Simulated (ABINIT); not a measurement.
Set up this calculation in ABINIT 10.8.3 (patched build), as the native input.

```
Task                                            : single point
Functional                                      : PBE
Potentials or basis                             : JTH PAW PBE v2.0
Cutoff                                          : 707 eV
k mesh                                          : 3 × 3 × 3
Occupations                                     : fermi-dirac, width 0.05 eV
Spin                                            : collinear spin, ferromagnetic start
Starting moments                                : [0.0, 0.0, 0.0, 3.0, 3.0] μB
Fine-grid cutoff                                : 1306.15 eV
Exchange and correlation inside the PAW spheres : full angular mesh (pawxcdev 0, this build's default; the released program takes 1)
```

The system is SrFe2As2.

```
Sr As Fe
1.0
     0.00000    2.78915    6.14825
     2.75875    0.00000    6.14825
     2.75875    2.78915    0.00000
Sr As Fe
1 2 2
Direct
  0.00000 0.00000 0.00000
  0.63880 0.63880 0.36120
  0.36120 0.36120 0.63880
  0.25000 0.25000 0.25000
  0.75000 0.75000 0.75000
```

The input as run:

run.abi

```
# Pseudopotentials
pp_dirpath "./"
pseudos "Sr.GGA_PBE-JTH.xml, As.GGA_PBE-JTH.xml, Fe.GGA_PBE-JTH.xml"

# Structure
acell 6.75132104 6.7388188598 3.9230166052 Angstrom
rprim
     0.0000000000     0.4131265546     0.9106736243
     0.4093818305     0.0000000000     0.9123631497
     0.7032215964     0.7109707352     0.0000000000
ntypat 3
znucl 38 33 26
natom 5
typat 1 2 2 3 3
xred
     0.0000000000     0.0000000000     0.0000000000
     0.6388000000     0.6388000000     0.3612000000
     0.3612000000     0.3612000000     0.6388000000
     0.2500000000     0.2500000000     0.2500000000
     0.7500000000     0.7500000000     0.7500000000
chkprim 0
chksymtnons 0
tolsym 1.0e-6

# Plane-wave basis
ecut 26.0
pawecutdg 48.0

# k points
kptopt 1
ngkpt 3 3 3
nshiftk 1
shiftk 0.0 0.0 0.0

# Exchange and correlation
ixc 11

# Bands and occupations
nband 45
occopt 3
tsmear 0.05 eV

# Spin
nsppol 2
spinat
     0.0000000000     0.0000000000     0.0000000000
     0.0000000000     0.0000000000     0.0000000000
     0.0000000000     0.0000000000     0.0000000000
     0.0000000000     0.0000000000     3.0000000000
     0.0000000000     0.0000000000     3.0000000000

# SCF cycle
nstep 100
tolvrs 1.0e-9

# Output
iomode 3
prtwf 0
prtden 0
prteig 0
prtebands 0
enunit 2
```

Potentials or basis: JTH PAW PBE v2.0.

Command:

```console
$ abinit run.abi > log 2>&1
```

Results of the run:

```json
{"Pressure": "-4.3 GPa", "Largest force": "0.877 eV/Å", "Band gap on the k mesh": "none (metal or under the smearing width)", "Net moment": "1.89 μB per cell", "Site moments": "Sr +0.01; As -0.04; Fe +0.94 μB", "Valence electrons inside the program's atomic spheres": "Sr 7.30; As 12.72; Fe 14.43"}
```

Caveat: the k mesh is coarse (spacing up to 0.56 Å⁻¹), so the values aren't converged; only a ferromagnetic start was run, and an antiferromagnetic order may lie lower in energy.

Run time: 4 min on 1 thread of AMD EPYC 9R45 96-Core Processor (Zen 5) (shared host), peak memory 0.5 GiB.
